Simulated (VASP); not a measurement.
# GaN: density of states

GaN, P6_3mc (no. 186), 4 atoms in the cell. AM05; PAW potentials Ga_d, N (PBE set).

## Input

INCAR.step1:
```
  ALGO = Normal
  EDIFF = 1E-6
  EFERMI = MIDGAP
  ENCUT = 640
  GGA = AM
  GGA_COMPAT = False
  ISMEAR = 0
  KPAR = 2
  LASPH = True
  LCHARG = True
  LREAL = False
  LWAVE = False
  NBANDS = 38
  NELM = 120
  PREC = Accurate
  SIGMA = 0.03
```

INCAR.step2, as INCAR.step1 but for:
```
- ISMEAR = 0
- LCHARG = True
- SIGMA = 0.03
+ EMAX = 14.3582
+ EMIN = -7.6418
+ ICHARG = 11
+ ISMEAR = -5
+ LCHARG = False
+ LORBIT = 11
+ NEDOS = 4001
```

KPOINTS.step1:
```
k-points
0
Gamma
  8 8 5
```

KPOINTS.step2:
```
Automatic mesh
0
Gamma
  23 23 13
  0 0 0
```

POSCAR:
```
GaN
1.0
    3.1800000000      0.0000000000      0.0000000000
   -1.5900000000      2.7539607840      0.0000000000
    0.0000000000      0.0000000000      5.1660000000
Ga N
2 2
Direct
    0.6666666667      0.3333333333      0.5000000000
    0.3333333333      0.6666666667      0.0000000000
    0.6666666667      0.3333333333      0.8750000000
    0.3333333333      0.6666666667      0.3750000000
```

Commands (each step's output is kept before the next begins):
```
cat potpaw_PBE.64/Ga_d/POTCAR potpaw_PBE.64/N/POTCAR > POTCAR
cp INCAR.step1 INCAR
cp KPOINTS.step1 KPOINTS
mpirun -np 2 vasp_std > vasp.out
cp INCAR.step2 INCAR
cp KPOINTS.step2 KPOINTS
mpirun -np 2 vasp_std > vasp.out
```

## Result

- Gap on the mesh (eV): 2.026
- Fermi level (eV): 6.357

Limits: The window of 12 eV cuts through a band, so the centre of the states depends on that edge.

VASP 6.6.1 took 207 s on 2 cores (Intel Xeon Platinum 8488C (Sapphire Rapids)), a shared host.
